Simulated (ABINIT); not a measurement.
## YbS: single point with PBEsol

The system is YbS.

```xyz
2
Lattice="0.0000 2.8385 2.8385 2.8385 0.0000 2.8385 2.8385 2.8385 0.0000" Properties=species:S:1:pos:R:3 pbc="T T T"
Yb    2.8385    2.8385    2.8385
S     0.0000    0.0000    0.0000
```

```yaml
Program: ABINIT 10.8.3 (patched build)
Task: single point
Functional: PBEsol
Potentials_or_basis: JTH PAW PBE v2.0
Cutoff: 408 eV
k_mesh: 6 × 6 × 6
Occupations: fermi-dirac, width 0.05 eV
Spin: collinear spin, ferromagnetic start
Starting_moments: "[1.0, 0.0] μB"
Fine-grid_cutoff: 816.342 eV
```

| Item | Value |
| --- | --- |
| Band gap on the k mesh | none (metal or under the smearing width) |
| Net moment | 0.00 μB per cell |
| Valence electrons inside the program's atomic spheres | Yb 21.83; S 3.57 |

Levels at points of the mesh, in eV from the Fermi level:
Spin up:
```csv
k point,band 12,band 13,band 14,band 15,band 16,band 17,band 18,band 19
"(0.00, 0.00, 0.00)",-0.27,0.00,0.00,0.00,0.82,1.47,1.47,1.47
"(0.50, 0.00, 0.00)",-0.32,-0.32,-0.27,-0.26,2.92,4.05,4.56,4.56
"(0.50, 0.50, 0.00)",-0.32,-0.32,-0.27,-0.14,-0.14,2.51,3.70,5.53
```
Spin down:
| k point | band 12 | band 13 | band 14 | band 15 | band 16 | band 17 | band 18 | band 19 |
| --- | --- | --- | --- | --- | --- | --- | --- | --- |
| (0.00, 0.00, 0.00) | -0.27 | 0.00 | 0.00 | 0.00 | 0.82 | 1.47 | 1.47 | 1.47 |
| (0.50, 0.00, 0.00) | -0.32 | -0.32 | -0.27 | -0.26 | 2.92 | 4.05 | 4.56 | 4.56 |
| (0.50, 0.50, 0.00) | -0.32 | -0.32 | -0.27 | -0.14 | -0.14 | 2.51 | 3.70 | 5.53 |

It took 57 s on 4 MPI ranks on AMD EPYC 7R43 64-Core Processor (Zen 3) (shared host), peak memory 0.52 GiB a rank.

Caveat: Libxc's GGAs can fail where the two spin gradients oppose each other; small starting moments can end in a higher magnetic state in this program; spin-orbit coupling is left out, which moves the levels of the heavy elements; without U or exact exchange the f levels are misplaced, which can close gaps and shift moments and volumes. With open d or f shells a metallic result of PBEsol can be an artefact of self-interaction; +U or a hybrid may open a gap.
